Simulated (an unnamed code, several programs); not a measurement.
Ba₂MgWO₆ (started from an entry of an open crystallographic database), relaxed with r2SCAN in the unnamed code (plane waves, PAW): space group Fm-3m (No. 225), cubic; conventional cell a = 8.113 Å, 13.35 Å³ an atom. Around Ba lie 12 O at 2.87 Å; around Mg lie 6 O at 2.13 Å; around W lie 6 O at 1.93 Å; around O lie 1 W at 1.93 Å and 1 Mg at 2.13 Å and 4 Ba at 2.87 Å. The cell was then scaled with its shape and fractional coordinates held, which makes it stiffer than a relaxed compression. No spin polarisation and no zero-point or thermal motion.

```csv
V (Å³/atom),E (meV/atom)
12.549,29.35
12.949,6.93
13.350,0.00
14.151,23.59
```

Task: Pass a cubic E = c₀ + c₁u + c₂u² + c₃u³, with u = V − 13.250 Å³, through these points.

Result: c₀ = 0.40, c₁ = -8.212, c₂ = 43.039, c₃ = -5.9431 (meV and Å³).

Task: Where is the minimum, and what bulk modulus follows?

Result: dE/du = 0 at u = +0.097, so V₀ = 13.35 Å³. B = V₀ d²E/dV² = 13.35 × (2c₂ + 6c₃u) = 13.35 × 82.606 = 1103 meV/Å³, and 1 meV/Å³ is 0.16022 GPa: 177 GPa. A third-order Birch-Murnaghan fit to all five points gives 13.35 Å³ and 175 GPa.

Task: Predict the energy and the pressure at the withheld volume, 13.750 Å³.

Result: With u = +0.500: E ≈ 6.31 meV and P = −dE/dV ≈ -4.87 GPa. The run gives 6.23 meV and, from its stress, -4.84 GPa.

Run times: 5 of the runs behind this (r2SCAN single point; inputs of 10 atoms) took 5.2 to 5.7 s of wall time each (median 5.5 s), on 2 threads of Arm Neoverse V1. Launch command: `dft run input.yaml --threads 2 --pin off --max-ram 3686MiB --backend cpu --events-out ev --progress --plain --runs-dir out`. The hosts were shared, and the unnamed code was a development build.
